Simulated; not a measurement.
Method: DFT PBE+D3(BJ), scalar-relativistic, plane waves, PAW. All cells share a 420 eV cutoff and Γ-centred k meshes spaced at most about 0.3 Å⁻¹ (2π included). No spin polarisation.

Temperature and zero-point effects are left out.

Problem. Order these relaxed structures of MgF2 by energy, lowest first, with the energy over the lowest of them.
1. Space group C2/m (No. 12), monoclinic, a = 5.377 Å, b = 3.105 Å, c = 8.719 Å, β = 101.7°. Around Mg on its first site lie 6 F at 2.02 Å; Mg on its second site is surrounded by 6 F at 2.02 Å; around F on its first site lie 3 Mg at 2.02 Å; F on its second site is surrounded by 3 Mg at 2.02 Å.
2. Space group Pa-3 (No. 205), cubic, a = 4.977 Å. Mg has 6 F at 2.03 Å; around F lie 3 Mg at 2.03 Å.

Solution. 2 (0 meV/atom), 1 (67 meV/atom). Counting F atoms around Mg (those within 1.25 times the shortest such distance or 1.15 times the sum of covalent radii): cell 2 has Mg 6; cell 1 has Mg 6. Origin: cell 1, invented, then shaken at random and relaxed again; cell 2, reached from a cell as deposited in COD. The lowest form computed isn't among them: it has the rutile type, space group P4_2/mnm (No. 136), 11.1 Å³/atom, is reached from a Materials Project cell and lies 54 meV/atom below the best shown.

Cells relaxed within their symmetry can be saddle points. Some candidate types were left out of the draw beforehand, so a known form may be missing.
